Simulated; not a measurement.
# MoN2: projected density of states with PBEsol

The system is MoN2.

```xyz
6
Lattice="5.3647 -1.8690 0.0000 5.3647 1.8690 0.0000 -1.5858 0.0000 3.8732" Properties=species:S:1:pos:R:3 pbc="T T T"
Mo    6.1302    0.0000    1.1923
Mo    3.0134    0.0000    2.6809
N     4.9368    0.0000    3.2725
N     4.2068    0.0000    0.6007
N     8.0594    0.0000    2.1556
N     1.0842    0.0000    1.7177
```

The cell comes from a database or a generator and needn't be the stable form of this composition.

```
Program             : unnamed code
Task                : projected density of states
Functional          : PBEsol
Potentials or basis : built-in PAW
Cutoff              : 420 eV (not typed: the program's choice for these potentials)
k mesh              : 8 × 8 × 7
Occupations         : fermi-dirac, width 0.05 eV
Spin                : no spin polarisation
```

```yaml
Pressure: -9.6 GPa
Largest_force: 0.551 eV/Å
Band_gap_on_the_k_mesh: none (metal or under the smearing width)
Density_of_states_at_the_Fermi_level: 1.47 states/eV per cell
```

Forces on the atoms (eV/Å):
```
Mo   0.083  0.000 -0.188
Mo  -0.083  0.000  0.188
N   -0.463  0.000  0.300
N    0.463  0.000 -0.300
N   -0.185  0.000  0.270
N    0.185  0.000 -0.270
```

Stress tensor (GPa, compression positive):
```
 -9.32   0.00  -0.60
  0.00  -9.37   0.00
 -0.60   0.00 -10.25
```

Levels at points of the mesh, in eV from the Fermi level:
```tsv
k point	band 22	band 23	band 24	band 25	band 26	band 27
(0.00, 0.00, 0.00)	-1.51	-0.71	-0.69	0.04	1.59	1.85
(0.00, -0.50, 0.00)	-1.44	-1.06	-1.03	1.13	1.35	1.77
(-0.50, -0.50, 0.00)	-1.30	-1.12	-0.52	-0.38	1.61	2.12
```

States per cell in windows of 1 eV (zero at the Fermi level; states under -8 eV left out):
| from (eV) | total | N 2p | Mo 4d | N 2s | Mo 5s | Mo 4p | Mo 4s |
| --- | --- | --- | --- | --- | --- | --- | --- |
| -8.0 | 0.00 | 0.00 | 0.00 | 0.00 | 0.00 | 0.00 | 0.00 |
| -7.0 | 0.05 | 0.02 | 0.02 | 0.00 | 0.00 | 0.00 | 0.00 |
| -6.0 | 4.78 | 2.50 | 2.06 | 0.06 | 0.09 | 0.03 | 0.02 |
| -5.0 | 5.14 | 2.85 | 2.08 | 0.08 | 0.05 | 0.04 | 0.01 |
| -4.0 | 3.90 | 2.31 | 1.38 | 0.11 | 0.03 | 0.03 | 0.01 |
| -3.0 | 3.14 | 2.09 | 0.87 | 0.09 | 0.03 | 0.03 | 0.01 |
| -2.0 | 3.56 | 2.74 | 0.61 | 0.09 | 0.03 | 0.03 | 0.01 |
| -1.0 | 3.33 | 2.77 | 0.42 | 0.05 | 0.03 | 0.02 | 0.00 |
| 0.0 | 1.16 | 0.38 | 0.74 | 0.02 | 0.01 | 0.00 | 0.00 |
| 1.0 | 3.82 | 1.08 | 2.51 | 0.09 | 0.06 | 0.01 | 0.00 |
| 2.0 | 3.45 | 1.26 | 1.96 | 0.12 | 0.02 | 0.01 | 0.00 |
| 3.0 | 2.83 | 1.23 | 1.38 | 0.08 | 0.02 | 0.01 | 0.00 |
| 4.0 | 2.06 | 0.77 | 1.00 | 0.17 | 0.01 | 0.01 | 0.00 |
| 5.0 | 2.45 | 0.82 | 1.17 | 0.27 | 0.02 | 0.01 | 0.00 |
| 6.0 | 2.24 | 0.87 | 0.95 | 0.18 | 0.09 | 0.01 | 0.00 |
| 7.0 | 2.40 | 0.99 | 0.97 | 0.16 | 0.14 | 0.01 | 0.00 |

Wall time 38 s on 2 threads of Arm Neoverse V1, with other jobs on the host, peak memory 0.89 GiB.

Caveat: the pressure holds a Pulay correction of +0.5 GPa for the finite cutoff; the PAW data sets come from PBE, with cores solved anew for the run's functional, which leaves a small shift of forces and pressure.
